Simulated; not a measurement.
Bi under changes of volume

One of the cells (34.026 Å³/atom); the others are scaled copies at fixed shape and fractional positions:

```
Bi
1.0
     3.48860   -3.13258    0.00000
     3.48860    3.13258    0.00000
    -1.26023    0.00000    3.11355
Bi
2
Direct
  0.75306 0.75306 0.85738
  0.24694 0.24694 0.14262
```

This isn't the form of Bi at room conditions, which is rhombohedral.

- Program: an electronic-structure code
- Functional: r2SCAN
- Potentials or basis: all-electron LAPW, scalar-relativistic
- Cutoff: 190 eV (chosen from the basis error)
- Basis error allowed: 0.001 eV/atom
- k mesh: 6 × 6 × 9
- Occupations: fermi-dirac, width 0.05 eV
- Spin: no spin polarisation

```csv
volume (Å³/atom),energy over the lowest point (meV/atom),pressure (GPa),largest force (eV/Å)
31.984,11.83,2.7,0.053
32.665,3.29,1.4,0.086
33.345,0.00,0.2,0.118
34.026,1.33,-0.8,0.147
34.706,6.84,-1.7,0.175
35.387,16.02,-2.6,0.201
36.067,?,?,?
```

Question: What does the run at 36.067 Å³/atom give?

Answer: Energy over the lowest point 28.51 meV/atom; pressure -3.3 GPa; largest force 0.225 eV/Å.

Worked out: A Birch-Murnaghan fit of order 3 (a polynomial in V^(-2/3)) to the other rows has its minimum at 33.48 Å³/atom with B0 = V·E''(V) = 53 GPa and B' = 4.7 at fixed shape and positions, which overstates the stiffness. It gives 28.48 meV/atom at 36.067 Å³/atom, against the run's 28.51, and -dE/dV = -3.3 GPa, against -3.3.

Energies are extrapolated to zero smearing.

Time and hardware: 7 timed runs behind this (r2SCAN single point; inputs of 2 atoms) took 47 to 48 s of wall time each (median 47 s), on one thread of Arm Neoverse V1. Launch command: `dft run input.yaml --threads 1 --pin off --max-ram 3072MiB --backend cpu --events-out ev --progress --plain --runs-dir out`. The hosts were shared, and the program was a development build.
